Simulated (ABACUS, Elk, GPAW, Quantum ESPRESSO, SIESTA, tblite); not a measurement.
# Cost and result for the bulk modulus of BN

It takes space group F-43m (No. 216, cubic). Conventional cell: a = 3.626 Å, b = 3.626 Å, c = 3.626 Å, α = 90.00°, β = 90.00°, γ = 90.00°. Around N (site symmetry -43m) lie 4 B at 1.57 Å. B (site symmetry -43m) has 4 N at 1.57 Å as nearest neighbours.

| rung | level | program and potentials | cutoff (eV) | k mesh | smearing | core time | chip | bulk modulus (GPa) | miss | notes |
| --- | --- | --- | --- | --- | --- | --- | --- | --- | --- | --- |
| tight binding or semi-empirical | GFN1-xTB | tblite, the method's own minimal valence basis | - | 1 × 1 × 1 | fermi-dirac 0.05 | - | Arm Neoverse V2 | 390.1 | -1.2 % | coarse mesh; Γ point of a 4 × 4 × 4 supercell |
| GGA | WC | ABACUS, GBRV ultrasoft 1.5 PBEsol, plane waves | 544 | 10 × 10 × 10 | fermi-dirac 0.05 | - | Intel Xeon Platinum 8375C Ice Lake | 385.1 | -2.5 % | potentials made for PBEsol; fit through 4 volumes |
| GGA | BLYP | GPAW, PAW data sets generated for this functional | 800 | 10 × 10 × 10 | fermi-dirac 0.05 | - | Intel Xeon 6975P-C Granite Rapids | (a) | ? | - |
| GGA | SOGGA | ABACUS, PseudoDojo NC SR 0.5 PBE standard, plane waves | 1143 | 10 × 10 × 10 | fermi-dirac 0.05 | - | AMD EPYC 7R43 Zen 3 | 389.8 | -1.3 % | potentials made for PBE; fit through 4 volumes |
| LDA | LDA | Quantum ESPRESSO, PseudoDojo 0.4.1 SR LDA standard | 1143 | 13 × 13 × 13 | fermi-dirac 0.05 | 53 s | Arm Neoverse V2 | (b) | ? | - |
| GGA | PBE | GPAW, PAW data sets generated for this functional | 800 | 10 × 10 × 10 | fermi-dirac 0.05 | - | Arm Neoverse V1 | 372.0 | -5.8 % | - |
| GGA + dispersion | PBE+D3(BJ) | Quantum ESPRESSO, PseudoDojo 0.4.1 SR PBE standard | 1143 | 13 × 13 × 13 | fermi-dirac 0.05 | 95 s | Arm Neoverse V2 | 379.9 | -3.8 % | - |
| GGA | PBE | ABACUS, PseudoDojo NC SR 0.4.1 PBE standard, plane waves | 1143 | 13 × 13 × 13 | fermi-dirac 0.05 | - | Intel Xeon Platinum 8259CL Skylake/Cascade Lake | 371.2 | -6.0 % | - |
| GGA | BLYP | SIESTA, files PseudoDojo sr-pbe-0.4.1-standard, DZP (energy shift 0.002 Ry) | - | 13 × 13 × 13 | fermi-dirac 0.05 | - | Arm Neoverse V2 | 359.6 | -9.0 % | atomic basis; potentials made for PBE |
| LDA | LDA | SIESTA, files PseudoDojo sr-lda-0.4.1-standard, DZP (energy shift 0.003 Ry) | - | 13 × 13 × 13 | fermi-dirac 0.05 | - | Intel Xeon Platinum 8488C Sapphire Rapids | 406.0 | +2.8 % | atomic basis |
| GGA | PBE | Elk, all-electron APW+lo, large basis | - | 13 × 13 × 13 | fermi-dirac 0.05 | - | Arm Neoverse V1 | (c) | ? | - |

Times are single runs on shared hosts, so they are rough; meshes, cutoffs and the tasks' sizes weigh on the time. Task: equation of state. All rows: no spin polarisation. Smearing widths are in eV. Meshes differ between rows, which moves values too. Meshes are those of the run's cell of 2 atoms unless a note names another. Misses use the values as printed. Runs on faulty files, with rough fits or with known faults for this quantity aren't shown. No row holds spin-orbit coupling.

Measured: 395 GPa at 300 K (arxiv:1208.3664). The runs are for a static lattice.

Task: Estimate the values left out from the other rows.

Result: (a) 354.7 GPa, miss -10.2 %; (b) 400.5 GPa, miss +1.4 %; (c) 372.1 GPa, miss -5.8 %.

The version of Quantum ESPRESSO was 7.5.
